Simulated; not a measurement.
The calculation used DFT PBE, scalar-relativistic, plane waves, PAW, and for the lanthanide a 4f-in-core norm-conserving potential. Settings: cutoff 690 eV, Γ-centred meshes spaced at most about 0.3 Å⁻¹ (2π included), Gaussian smearing. No spin polarisation.

Each guess is relaxed in cell and atoms at zero pressure, on a coarse mesh first where it starts far from rest and then on a converged one. The steps can't lower the symmetry of the start, but it can rise. Energies are static (0 K, no zero-point motion).

This guess for TmN isn't its lowest structure:

```xyz
2
Lattice="0.0000 2.5743 2.5743 2.5743 0.0000 2.5743 2.5743 2.5743 0.0000" Properties=species:S:1:pos:R:3 pbc="T T T"
Tm    0.0000    0.0000    0.0000
N     3.8614    3.8614    3.8614
```

Question: What does it relax into?

Answer: F-43m at 17.1 Å³/atom → F-43m (zinc blende type) at 17.2 Å³/atom. Conventional cell: a = 5.163 Å. Tm has 4 N at 2.24 Å; N is surrounded by 4 Tm at 2.24 Å.

```yaml
crystal:
  lattice:
    - [0.00000, 2.58173, 2.58173]
    - [2.58173, 0.00000, 2.58173]
    - [2.58173, 2.58173, 0.00000]
  atoms:
    - { symbol: Tm, position: [0.75000, 0.75000, 0.75000] }
    - { symbol: N, position: [0.00000, 0.00000, 0.00000] }
```

Question: Compare it with the lowest TmN structure at this level.

Answer: It lies 253 meV/atom above the lowest of the 3 forms computed, a structure that the Crystallography Open Database (COD) lists, of the rock salt type. Space group Fm-3m (No. 225), cubic, a = 4.799 Å. Tm has 6 N at 2.40 Å; N has 6 Tm at 2.40 Å. That form has 13.8 Å³/atom and a gap of 0.14 eV on its mesh; the guess's end has 2.02 eV. Counting N atoms around Tm (those within 1.25 times the shortest such distance or 1.15 times the sum of covalent radii, 1.27 where that leaves under three), the guess's end has Tm 4 and the lowest form has Tm 6.

Kohn–Sham gaps at this level usually fall short of measured ones. Some types were kept out of the candidates beforehand, so the set may lack a known form.

The lanthanide is trivalent by construction, without f bands, f moments or other valences.
